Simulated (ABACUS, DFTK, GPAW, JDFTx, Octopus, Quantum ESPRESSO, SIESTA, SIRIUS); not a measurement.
# CrB2: 8 runs at one level of theory

```
Cr B
1.0
     2.97000    0.00000    0.00000
    -1.48500    2.57210    0.00000
     0.00000    0.00000    3.07000
Cr B
1 2
Direct
  0.00000 0.00000 0.00000
  0.66667 0.33333 0.50000
  0.33333 0.66667 0.50000
```

Alike in all runs: task single point; functional PBEsol; k mesh 10 × 10 × 9; occupations fermi-dirac, width 0.05 eV; collinear spin, ferromagnetic start; no spin-orbit coupling. Pressure is positive in compression and, in plane waves, holds the error of the finite cutoff.

```json
{"program and potentials": "Quantum ESPRESSO, GBRV 1.5 PBEsol", "plane-wave cutoff (eV)": "612", "notes": "6.67 valence electrons an atom on average", "pressure (GPa)": "-10.71", "net moment per atom (μB)": "0.41"}
{"program and potentials": "ABACUS, PseudoDojo NC SR 0.4.1 PBEsol standard, plane waves", "plane-wave cutoff (eV)": "1293", "notes": "6.67 valence electrons an atom on average", "pressure (GPa)": "-9.57", "net moment per atom (μB)": "0.44"}
{"program and potentials": "DFTK, PseudoDojo SR PBEsol 0.4.1 standard (PBEsol)", "plane-wave cutoff (eV)": "1279", "notes": "6.67 valence electrons an atom on average", "pressure (GPa)": "-9.57", "net moment per atom (μB)": "0.44"}
{"program and potentials": "JDFTx, PseudoDojo-SR-PBEsol-0.4.1-standard with smoothed tails", "plane-wave cutoff (eV)": "1279", "notes": "6.67 valence electrons an atom on average", "pressure (GPa)": "-9.57", "net moment per atom (μB)": "0.44"}
{"program and potentials": "GPAW, PAW data sets generated for this functional", "plane-wave cutoff (eV)": "800", "notes": "4 valence electrons an atom on average", "pressure (GPa)": "-9.45", "net moment per atom (μB)": "0.41"}
{"program and potentials": "SIESTA, files PseudoDojo sr-pbesol-0.4.1-standard, DZP (energy shift 0.003 Ry; two zetas on semicore shells)", "plane-wave cutoff (eV)": "-", "notes": "atomic basis; 6.67 valence electrons an atom on average", "pressure (GPa)": "-7.83", "net moment per atom (μB)": "0.43"}
{"program and potentials": "SIRIUS, PseudoDojo 0.4.1 PBEsol standard (scalar relativistic)", "plane-wave cutoff (eV)": "1280", "notes": "6.67 valence electrons an atom on average", "pressure (GPa)": "-9.57", "net moment per atom (μB)": "0.44"}
{"program and potentials": "Octopus, pseudodojo_pbesol (PseudoDojo 0.4, PBEsol)", "plane-wave cutoff (eV)": "-", "notes": "6.67 valence electrons an atom on average", "pressure (GPa)": "-", "net moment per atom (μB)": "0.44"}
```

The pressure spans -10.71 (Quantum ESPRESSO, GBRV 1.5 PBEsol) to -7.83 GPa (SIESTA, files PseudoDojo sr-pbesol-0.4.1-standard, DZP (energy shift 0.003 Ry; two zetas on semicore shells)). The net moment per atom spans 0.41 (Quantum ESPRESSO, GBRV 1.5 PBEsol) to 0.44 μB (ABACUS, PseudoDojo NC SR 0.4.1 PBEsol standard, plane waves). The state is the one that the start led to, which needn't be the lowest. The pressure on the cell as given of SIESTA, files PseudoDojo sr-pbesol-0.4.1-standard, DZP (energy shift 0.003 Ry; two zetas on semicore shells) lies far from the others; the cause wasn't traced. Rows in atomic bases carry the error of their basis and grid, which can be large.

Differences between rows come from potentials, basis sets and numerical settings, since the functional is the same but for its coding. Runs on potential files found faulty are left out.

Timing (inputs of 3 atoms): PBEsol single point in Quantum ESPRESSO, 24 s on 2 MPI ranks. The hosts were shared with other jobs. Quantum ESPRESSO was version 7.5.
